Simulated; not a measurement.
## Bi on a Ga site in GaN

Computed with a plane-wave PAW code (scalar-relativistic, PAW set soft_2): PBE, no spin polarisation, 420 eV cutoff, k-mesh 2×2×2 shifted by half a step.

The relaxed host crystal (Kohn–Sham gap 1.71 eV):

```xyz
4
Lattice="3.2184 0.0000 0.0000 -1.6092 2.7872 0.0000 0.0000 0.0000 5.2431" Properties=species:S:1:pos:R:3 pbc="T T T"
Ga    1.6092    0.9291    2.6170
Ga    0.0000    1.8581    5.2386
N     1.6092    0.9291    4.5923
N     0.0000    1.8581    1.9707
```

Supercell of 36 atoms, rows of the matrix [[2,1,1],[-1,1,1],[-1,-2,1]] times the cell vectors; Bi on a Ga site at (0.667, 0.333, 0.499) in fractions of the cell above. Atoms are relaxed at the host's cell.

Problem. How does the lattice relax around the defect, and where do the electrons go?

Solution. Distances from the Bi atom (Å), by shell of the perfect crystal:

```
shell  perfect crystal    relaxed, charge 0
  4 N             1.97  2.28 (2.26 to 2.34)
12 Ga             3.22  3.28 (3.25 to 3.34)
  1 N             3.27                 3.33
```

| charge | gap of the cell on the mesh (eV) | carriers |
| --- | --- | --- |
| 0 | 1.72 | none in the bands |

On this mesh the host's own supercell has a gap of 3.09 eV.

Formation energy of the neutral defect: 4.62 eV, taking atoms from and to the elements' standard states (no corrections for gases), so it belongs to those chemical potentials alone.

Relaxed cell at charge 0:

```
GaN Bi_Ga charge 0
1.0
     4.8275    2.7872    5.2431
    -4.8275    2.7872    5.2431
     0.0000   -5.5744    5.2431
Bi Ga N
1 17 18
Direct
  0.3919 0.3919 0.7253
  0.3863 0.7260 0.3863
  0.7260 0.0530 0.7197
  0.3863 0.0530 0.0593
  0.7260 0.3863 0.3863
  0.0530 0.7260 0.7197
  0.7201 0.7201 0.0534
  0.0536 0.0536 0.3870
  0.0530 0.3863 0.0593
  0.4473 0.7878 0.7807
  0.4437 0.1038 0.4372
  0.7878 0.4473 0.7807
  0.4473 0.4473 0.1211
  0.7765 0.7765 0.4435
  0.1038 0.1038 0.7771
  0.7765 0.1102 0.1098
  0.1038 0.4437 0.4372
  0.1102 0.7765 0.1098
  0.5406 0.5406 0.8739
  0.5126 0.8436 0.5159
  0.8436 0.1825 0.8460
  0.5126 0.1825 0.1769
  0.8436 0.5126 0.5159
  0.1825 0.8436 0.8460
  0.8469 0.8469 0.1802
  0.1804 0.1804 0.5137
  0.1825 0.5126 0.1769
  0.2132 0.5900 0.5465
  0.2357 0.9023 0.2357
  0.5900 0.2132 0.5465
  0.2132 0.2132 0.9234
  0.5715 0.5715 0.2450
  0.9023 0.9023 0.5690
  0.5715 0.9117 0.9049
  0.9023 0.2357 0.2357
  0.9117 0.5715 0.9049
```

Caveats: semilocal functionals make gaps too small, which shifts levels too; small supercell, so energies and levels can be off by tenths of an eV; the atoms kept the symmetry of the start, so a distorted state could lie lower.

Bismuth is too large for the gallium site: the Bi–N distances grow from 1.97 to 2.28 Å on average, while the surrounding Ga shell moves out only slightly, so most of the misfit is taken up by the nitrogen neighbours. This strain probably contributes much of the formation energy, which refers to the Ga-rich limit and would fall under Ga-poor conditions.

The fair electronic comparison is between the two supercells, where the gap drops from 3.09 to 1.72 eV; the near match with the primitive cell's 1.71 eV is accidental. Bismuth has two more valence electrons than gallium, and with no carriers in the bands, this suggests Bi(III) with a filled 6s² shell, whose antibonding mixture with N 2p lies above the valence band. The narrowing alone, however, doesn't prove that orbital character or separate a filled level from an empty one. Whether the pair can be released, making bismuth a donor, would require the positive charge states.

Cost: 4 of the runs behind this (inputs of 4 to 36 atoms) took 1.5 to 35 s of wall time each, on 8 threads of Arm Neoverse V1. Among them: PBE single point (36 atoms), 3.7 s; PBE cell relaxation (4 atoms), 5.6 s; PBE relaxation (36 atoms), 35 s. Launch command: `dft run input.yaml --threads 8 --pin off --max-ram 16384MiB --backend cpu --events-out ev --progress --plain --runs-dir out`. This isn't a like-for-like benchmark. The machines were shared, so the times are rough. The program was a development build.
